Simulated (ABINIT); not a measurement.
Runs of ABINIT 10.8.3 (patched build) on LaS. It takes space group Fm-3m (No. 225, cubic). Conventional cell: a = 5.854 Å, b = 5.854 Å, c = 5.854 Å, α = 90.00°, β = 90.00°, γ = 90.00°. La (site symmetry m-3m) has 6 S at 2.93 Å as nearest neighbours. Around S (site symmetry m-3m) lie 6 La at 2.93 Å. 

| task | level | potentials or basis | k mesh | cutoff (eV) | fine-grid cutoff | mesh quality | gap on the mesh (eV) | pressure (GPa) |
| --- | --- | --- | --- | --- | --- | --- | --- | --- |
| band structure | LDA-PZ | JTH PAW LDA v2.0 | 8 × 8 × 8 | 680 | 1278.94 eV | not flagged | none | -3.5 |
| single point | LDA | JTH PAW LDA v2.0 | 10 × 10 × 10 | 680 | 1278.94 eV | not flagged | none | -3.6 |
| single point | PBEsol | JTH PAW PBE v2.0 | 6 × 6 × 6 | 680 | 1278.94 eV | not flagged | none | -1.9 |
| band structure | PBEsol | JTH PAW PBE v2.0 | 8 × 8 × 8 | 680 | 1278.94 eV | not flagged | none | (a) |
| single point | PBEsol | JTH PAW PBE v2.0 | 3 × 3 × 3 | 680 | 1278.94 eV | coarse | none | (b) |
| single point | r2SCAN | JTH PAW PBE v2.0 | 3 × 3 × 3 | 816 | 1414.99 eV | coarse | none | 2.6 |
| band structure | PW91 | JTH PAW PBE v2.0 | 8 × 8 × 8 | 680 | 1278.94 eV | not flagged | none | 1.5 |
| band structure | BP86 | JTH PAW PBE v2.0 | 8 × 8 × 8 | 680 | 1278.94 eV | not flagged | none | 2.1 |

Alike in all rows: no spin polarisation; cell as given; smearing fermi-dirac 0.05 eV.

Question: Fill in the values left out.

Answer: (a) -1.8; (b) -1.1.

Caveats: some runs use coarse meshes; the PAW data sets were made with another functional, which shifts forces and pressure a little (some runs); spin-orbit coupling is left out, which moves the levels of the heavy elements (some runs).

A k mesh can miss the band edges, and the runs leave out spin-orbit coupling on La.

A gap of «none» marks a metal or a gap under the smearing width.

Runs at the PBE level aren't shown here.

Wall-clock times with 2 atoms in the input: PBEsol single point (2 runs), 9.9 to 20 s each; r2SCAN single point, 25 s; LDA single point, 43 s; BP86 band structure, 1.7 min; PW91 band structure, 1.8 min; PBEsol band structure, 2.2 min; LDA-PZ band structure, 2.2 min. They ran on one thread of Arm Neoverse V2. Launch command: `abinit run.abi > log 2>&1`. Each time covers all that its run computed. The hosts were shared with other jobs, which can slow a run.
